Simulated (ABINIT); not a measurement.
Here is an ABINIT 10.8.3 (patched build) calculation.

run.abi

```
# Datasets: one volume each
ndtset 7
getwfk -1
scalecart1 3*0.9795861087
scalecart2 3*0.9864848297
scalecart3 3*0.9932883884
scalecart4 3*1.0000000000
scalecart5 3*1.0066227096
scalecart6 3*1.0131594038
scalecart7 3*1.0196128224

# Pseudopotentials
pp_dirpath "./"
pseudos "Bi_ONCV_PBE-1.2.upf, Se_ONCV_PBE-1.2.upf"

# Structure
acell 4.2355696193 4.2355696193 4.2355696193 Angstrom
rprim
     0.0000000000     0.7071067812     0.7071067812
     0.7071067812     0.0000000000     0.7071067812
     0.7071067812     0.7071067812     0.0000000000
ntypat 2
znucl 83 34
natom 2
typat 1 2
xred
     0.0000000000     0.0000000000     0.0000000000
     0.5000000000     0.5000000000     0.5000000000

# Plane-wave basis
ecut 22.0

# k points
kptopt 1
ngkpt 6 6 6
nshiftk 1
shiftk 0.0 0.0 0.0

# Exchange and correlation
ixc 11

# Bands and occupations
nband 15
occopt 3
tsmear 0.00183747

# SCF cycle
nstep 100
tolvrs 1.0e-10

# Output
iomode 3
prtwf 1
prtden 0
prteig 0
prtebands 0
prtvol 2
```

Potentials or basis: SG15 NC PBE v1.2.

Command:

```console
$ abinit run.abi > log 2>&1
```

Predict the equilibrium volume.

29.28 Å³/atom (rough: see the caveat).

Predict the bulk modulus.

56 GPa (rough).

Energy against volume, from the lowest point:
| volume (Å³/atom) | energy (meV/atom) |
| --- | --- |
| 25.253 | 123.32 |
| 25.791 | 87.92 |
| 26.328 | 59.30 |
| 26.865 | 36.77 |
| 27.403 | 19.73 |
| 27.940 | 7.64 |
| 28.477 | 0.00 |

Caveat: pressures at fixed basis lie under the slope of the energies; the minimum lies near or beyond the end of the volumes run.

The PBE equation of state behind this (2 atoms in its input) took 67 s of wall time on one thread of Arm Neoverse V2. The host was shared, so the time is rough.
